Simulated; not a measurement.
## Energy landscape near a SbAs structure

Level of theory: DFT PBE, scalar-relativistic, plane waves, PAW.

Settings: cutoff 420 eV, Γ-centred mesh 12×12×12 on the computed 2-atom cell, Gaussian smearing of 0.10 eV; no spin polarisation.

Reference cell:

```xyz
2
Lattice="2.0127 1.1621 3.6123 -2.0127 1.1621 3.6123 0.0000 -2.3241 3.6123" Properties=species:S:1:pos:R:3 pbc="T T T"
Sb    0.0000    0.0000    5.4185
As    0.0000    0.0000    0.0000
```

Each variant moves atoms of this cell by the vectors given, if any (Å), and then applies a symmetric strain (tensor components, Cartesian axes). The reference cell isn't relaxed at this level. Energies are per atom at zero smearing, counted from the lowest variant. Pressure is positive in compression.

1. strain (xx yy zz yz xz xy, %) 6.62 6.62 -2.38 0.00 0.00 0.00; moves: Sb1 (0.000, 0.000, -0.030); As2 (0.000, 0.000, 0.030)
2. strain (xx yy zz yz xz xy, %) 0.04 2.90 -0.25 -0.05 -0.32 -0.59; moves: Sb1 (-0.036, 0.010, 0.047); As2 (0.036, -0.010, -0.047)
3. no strain; moves: As2 (0.358, -0.051, -0.101)
4. strain (xx yy zz yz xz xy, %) 1.33 1.62 -1.52 -0.83 1.44 0.26
5. no strain; moves: Sb1 (0.080, 0.001, -0.042)
6. strain (xx yy zz yz xz xy, %) -1.50 -1.50 -7.50 0.00 0.00 0.00
7. strain (xx yy zz yz xz xy, %) 0.93 -0.23 -0.80 0.26 -0.46 -1.00; moves: Sb1 (-0.121, 0.070, -0.055); As2 (0.121, -0.070, 0.055)
8. no strain; moves: Sb1 (0.000, 0.000, 0.225)
9. strain (xx yy zz yz xz xy, %) -0.92 -0.92 -3.92 0.00 0.00 0.00
10. strain (xx yy zz yz xz xy, %) -1.13 -1.13 -2.63 0.00 0.00 0.00; moves: Sb1 (0.000, 0.000, -0.030); As2 (0.000, 0.000, 0.030)
11. strain (xx yy zz yz xz xy, %) 4.04 2.63 4.22 0.29 -0.32 0.74; moves: Sb1 (-0.021, 0.147, -0.022); As2 (0.021, -0.147, 0.022)
12. strain (xx yy zz yz xz xy, %) -0.20 -0.20 -6.20 0.00 0.00 0.00

```
result  ΔE (meV/atom) P (GPa) largest force (eV/Å)
     A           79.8    -4.87                  0.27
     B           88.4    -5.88                  0.35
     C           47.5     3.17                  0.00
     D           44.6    -1.77                  0.00
     E           82.0     7.76                  0.00
     F           20.2     1.17                  0.16
     G            0.0     0.46                  0.55
     H           48.0     4.08                  0.00
     I           41.8    -0.89                  0.25
     J           37.2    -2.16                  0.46
     K           32.3     1.84                  0.43
     L           43.5     2.53                  0.23
```

Task: Which variant gave which result?

Result: A is 11, B is 1, C is 9, D is 4, E is 6, F is 7, G is 8, H is 12, I is 5, J is 2, K is 3, L is 10.

Time and hardware: 12 timed runs behind this (PBE single point; inputs of 2 atoms) needed 4.7 to 54 s of wall time each (median 13 s), on one thread (processor not recorded). Launch command: `dft run input.yaml --threads 1 --pin off --max-ram 1331MiB --backend cpu --events-out ev --progress --plain --runs-dir out`. The program was a development build.
